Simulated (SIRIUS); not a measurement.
Wanted: the native input for a SIRIUS 7.12.0 run.

```yaml
Task: single point
Functional: PBE
Potentials_or_basis: all-electron FP-LAPW
Cutoff: 149 eV
Basis: apw+lo standard
k_mesh: 8 × 8 × 8
Occupations: fermi-dirac, width 0.05 eV
Spin: no spin polarisation
Muffin_tin_radii: In 2.54, Te 2.54 bohr
Basis_cutoff_gk_cutoff: 3.31 1/bohr
Cutoff_of_density_and_potential_pw_cutoff: 20 1/bohr
lmax_of_the_basis: 10
lmax_of_density_and_potential: 8
Valence_relativity: iora
Core_states: In 1s2s2p3s3p3d, Te 1s2s2p3s3p3d
Local_orbitals_radial_functions: In 14, Te 14
Reference_energy_of_the_basis: 0.18 Ha
Smallest_sphere_radius_times_basis_cutoff: 8.41
Start_of_the_SCF: LDA density
```

The system is InTe.

```xyz
2
Lattice="0.0000 3.0800 3.0800 3.0800 0.0000 3.0800 3.0800 3.0800 0.0000" Properties=species:S:1:pos:R:3 pbc="T T T"
Te    3.0800    3.0800    3.0800
In    0.0000    0.0000    0.0000
```

One way to write it, as run:

sirius.json

```json
{
  "control": {
    "processing_unit": "cpu",
    "std_evp_solver_name": "lapack",
    "gen_evp_solver_name": "lapack",
    "verbosity": 2,
    "print_forces": true,
    "ortho_rf": true,
    "use_second_variation": true,
    "rmt_max": 3.0,
    "num_bands_to_print": 24,
    "save_wf": true
  },
  "parameters": {
    "electronic_structure_method": "full_potential_lapwlo",
    "xc_functionals": ["XC_GGA_X_PBE", "XC_GGA_C_PBE"],
    "core_relativity": "dirac",
    "valence_relativity": "iora",
    "num_fv_states": 30,
    "smearing": "fermi_dirac",
    "smearing_width": 0.0018374661,
    "pw_cutoff": 20,
    "gk_cutoff": 3.31,
    "lmax_apw": 10,
    "lmax_rho": 8,
    "lmax_pot": 8,
    "num_mag_dims": 0,
    "auto_rmt": 0,
    "ngridk": [8, 8, 8],
    "shiftk": [0, 0, 0],
    "num_dft_iter": 80,
    "energy_tol": 1e-07,
    "density_tol": 1e-05,
    "use_symmetry": true
  },
  "settings": {"tol_ne": 1e-10},
  "iterative_solver": {"type": "exact"},
  "mixer": {"type": "anderson", "beta": 0.5, "max_history": 8},
  "unit_cell": {
    "lattice_vectors": [[0.0, 5.8203564638, 5.8203564638], [5.8203564638, 0.0, 5.8203564638], [5.8203564638, 5.8203564638, 0.0]],
    "atom_types": ["In", "Te"],
    "atom_files": {"In": "In.json", "Te": "Te.json"},
    "atoms": {"In": [[0.0, 0.0, 0.0]], "Te": [[0.5, 0.5, 0.5]]}
  }
}
```

In.json

```json
{
  "name": "indium",
  "symbol": "In",
  "number": 49,
  "mass": 114.818,
  "rmin": 1e-06,
  "rmt": 2.54,
  "nrmt": 800,
  "rinf": 19.56,
  "core": "1s2s2p3s3p3d",
  "valence": [
    {"basis": [{"enu": -0.02, "dme": 0, "n": 0, "auto": 0}, {"enu": -0.02, "dme": 1, "n": 0, "auto": 0}]},
    {"l": 0, "n": 1, "basis": [{"enu": 0.0241, "dme": 0, "n": 0, "auto": 0}]},
    {"l": 1, "n": 2, "basis": [{"enu": 0.08, "dme": 0, "n": 0, "auto": 0}]},
    {"l": 2, "n": 3, "basis": [{"enu": 0.08, "dme": 0, "n": 0, "auto": 0}]},
    {"l": 3, "n": 4, "basis": [{"enu": 0.08, "dme": 0, "n": 0, "auto": 0}]}
  ],
  "lo": [
    {
      "l": 0,
      "basis": [{"enu": 0.0241, "dme": 0, "n": 0, "auto": 0}, {"enu": 0.0241, "dme": 1, "n": 0, "auto": 0}]
    },
    {
      "l": 0,
      "basis": [{"enu": -4.1973, "dme": 0, "n": 4, "auto": 1}, {"enu": -4.1973, "dme": 1, "n": 4, "auto": 1}]
    },
    {
      "l": 0,
      "basis": [{"enu": -4.1973, "dme": 1, "n": 4, "auto": 1}, {"enu": 0.0241, "dme": 0, "n": 0, "auto": 0}]
    },
    {
      "l": 0,
      "basis": [{"enu": 0.0241, "dme": 0, "n": 0, "auto": 0}, {"enu": 2.5042, "dme": 0, "n": 0, "auto": 0}]
    },
    {"l": 1, "basis": [{"enu": 0.08, "dme": 0, "n": 0, "auto": 0}, {"enu": 0.08, "dme": 1, "n": 0, "auto": 0}]},
    {
      "l": 1,
      "basis": [{"enu": -2.6847, "dme": 0, "n": 4, "auto": 1}, {"enu": -2.6847, "dme": 1, "n": 4, "auto": 1}]
    },
    {
      "l": 1,
      "basis": [{"enu": -2.6847, "dme": 1, "n": 4, "auto": 1}, {"enu": 0.08, "dme": 0, "n": 0, "auto": 0}]
    },
    {"l": 1, "basis": [{"enu": 0.08, "dme": 0, "n": 0, "auto": 0}, {"enu": 2.932, "dme": 0, "n": 0, "auto": 0}]},
    {"l": 2, "basis": [{"enu": 0.08, "dme": 0, "n": 0, "auto": 0}, {"enu": 0.08, "dme": 1, "n": 0, "auto": 0}]},
    {
      "l": 2,
      "basis": [{"enu": -0.5103, "dme": 0, "n": 4, "auto": 1}, {"enu": -0.5103, "dme": 1, "n": 4, "auto": 1}]
    },
    {
      "l": 2,
      "basis": [{"enu": -0.5103, "dme": 1, "n": 4, "auto": 1}, {"enu": 0.08, "dme": 0, "n": 0, "auto": 0}]
    },
    {"l": 2, "basis": [{"enu": 0.08, "dme": 0, "n": 0, "auto": 0}, {"enu": 3.304, "dme": 0, "n": 0, "auto": 0}]},
    {"l": 3, "basis": [{"enu": 0.08, "dme": 0, "n": 0, "auto": 0}, {"enu": 0.08, "dme": 1, "n": 0, "auto": 0}]},
    {"l": 3, "basis": [{"enu": 0.08, "dme": 0, "n": 0, "auto": 0}, {"enu": 2.777, "dme": 0, "n": 0, "auto": 0}]}
  ],
  "free_atom": [... radial grid and density of the free atom, the start of the SCF ...]
}
```

Te.json

```json
{
  "name": "tellurium",
  "symbol": "Te",
  "number": 52,
  "mass": 127.6,
  "rmin": 1e-06,
  "rmt": 2.54,
  "nrmt": 800,
  "rinf": 14.28,
  "core": "1s2s2p3s3p3d",
  "valence": [
    {"basis": [{"enu": -0.02, "dme": 0, "n": 0, "auto": 0}, {"enu": -0.02, "dme": 1, "n": 0, "auto": 0}]},
    {"l": 0, "n": 1, "basis": [{"enu": -0.0391, "dme": 0, "n": 0, "auto": 0}]},
    {"l": 1, "n": 2, "basis": [{"enu": 0.08, "dme": 0, "n": 0, "auto": 0}]},
    {"l": 2, "n": 3, "basis": [{"enu": 0.08, "dme": 0, "n": 0, "auto": 0}]},
    {"l": 3, "n": 4, "basis": [{"enu": 0.08, "dme": 0, "n": 0, "auto": 0}]}
  ],
  "lo": [
    {
      "l": 0,
      "basis": [{"enu": -0.0391, "dme": 0, "n": 0, "auto": 0}, {"enu": -0.0391, "dme": 1, "n": 0, "auto": 0}]
    },
    {
      "l": 0,
      "basis": [{"enu": -5.7039, "dme": 0, "n": 4, "auto": 1}, {"enu": -5.7039, "dme": 1, "n": 4, "auto": 1}]
    },
    {
      "l": 0,
      "basis": [{"enu": -5.7039, "dme": 1, "n": 4, "auto": 1}, {"enu": -0.0391, "dme": 0, "n": 0, "auto": 0}]
    },
    {
      "l": 0,
      "basis": [{"enu": -0.0391, "dme": 0, "n": 0, "auto": 0}, {"enu": 2.4409, "dme": 0, "n": 0, "auto": 0}]
    },
    {"l": 1, "basis": [{"enu": 0.08, "dme": 0, "n": 0, "auto": 0}, {"enu": 0.08, "dme": 1, "n": 0, "auto": 0}]},
    {
      "l": 1,
      "basis": [{"enu": -3.886, "dme": 0, "n": 4, "auto": 1}, {"enu": -3.886, "dme": 1, "n": 4, "auto": 1}]
    },
    {"l": 1, "basis": [{"enu": -3.886, "dme": 1, "n": 4, "auto": 1}, {"enu": 0.08, "dme": 0, "n": 0, "auto": 0}]},
    {"l": 1, "basis": [{"enu": 0.08, "dme": 0, "n": 0, "auto": 0}, {"enu": 2.932, "dme": 0, "n": 0, "auto": 0}]},
    {"l": 2, "basis": [{"enu": 0.08, "dme": 0, "n": 0, "auto": 0}, {"enu": 0.08, "dme": 1, "n": 0, "auto": 0}]},
    {
      "l": 2,
      "basis": [{"enu": -1.2302, "dme": 0, "n": 4, "auto": 1}, {"enu": -1.2302, "dme": 1, "n": 4, "auto": 1}]
    },
    {
      "l": 2,
      "basis": [{"enu": -1.2302, "dme": 1, "n": 4, "auto": 1}, {"enu": 0.08, "dme": 0, "n": 0, "auto": 0}]
    },
    {"l": 2, "basis": [{"enu": 0.08, "dme": 0, "n": 0, "auto": 0}, {"enu": 3.304, "dme": 0, "n": 0, "auto": 0}]},
    {"l": 3, "basis": [{"enu": 0.08, "dme": 0, "n": 0, "auto": 0}, {"enu": 0.08, "dme": 1, "n": 0, "auto": 0}]},
    {"l": 3, "basis": [{"enu": 0.08, "dme": 0, "n": 0, "auto": 0}, {"enu": 2.777, "dme": 0, "n": 0, "auto": 0}]}
  ],
  "free_atom": [... radial grid and density of the free atom, the start of the SCF ...]
}
```

sirius_start.json

```json
{
  "control": {
    "processing_unit": "cpu",
    "std_evp_solver_name": "lapack",
    "gen_evp_solver_name": "lapack",
    "verbosity": 1,
    "print_forces": false,
    "ortho_rf": true,
    "use_second_variation": true,
    "rmt_max": 3.0,
    "num_bands_to_print": 24,
    "save_wf": false
  },
  "parameters": {
    "electronic_structure_method": "full_potential_lapwlo",
    "xc_functionals": ["XC_LDA_X", "XC_LDA_C_PW"],
    "core_relativity": "dirac",
    "valence_relativity": "iora",
    "num_fv_states": 30,
    "smearing": "fermi_dirac",
    "smearing_width": 0.0055123983,
    "pw_cutoff": 20,
    "gk_cutoff": 2.65,
    "lmax_apw": 10,
    "lmax_rho": 8,
    "lmax_pot": 8,
    "num_mag_dims": 0,
    "auto_rmt": 0,
    "ngridk": [3, 3, 3],
    "shiftk": [0, 0, 0],
    "num_dft_iter": 30,
    "energy_tol": 0.01,
    "density_tol": 0.05,
    "use_symmetry": true
  },
  "settings": {"tol_ne": 1e-10},
  "iterative_solver": {"type": "exact"},
  "mixer": {"type": "anderson", "beta": 0.5, "max_history": 8},
  "unit_cell": {
    "lattice_vectors": [[0.0, 5.8203564638, 5.8203564638], [5.8203564638, 0.0, 5.8203564638], [5.8203564638, 5.8203564638, 0.0]],
    "atom_types": ["In", "Te"],
    "atom_files": {"In": "In.json", "Te": "Te.json"},
    "atoms": {"In": [[0.0, 0.0, 0.0]], "Te": [[0.5, 0.5, 0.5]]}
  }
}
```

Potentials or basis: all-electron FP-LAPW, apw+lo standard.

Run with:

```sh
$ OMP_NUM_THREADS=1 sirius.scf --input=sirius_start.json --output=start.json
$ OMP_NUM_THREADS=1 sirius.scf --input=sirius.json --output=output.json --task=1
```

It gave:

* Band gap on the k mesh: none (metal or under the smearing width)
* All electrons inside the program's atomic spheres: Te 49.79; In 47.16 (radii In 2.54, Te 2.54 bohr)

Run time: 62 s on 1 thread of Arm Neoverse V2, on a shared host, peak memory 0.5 GiB.
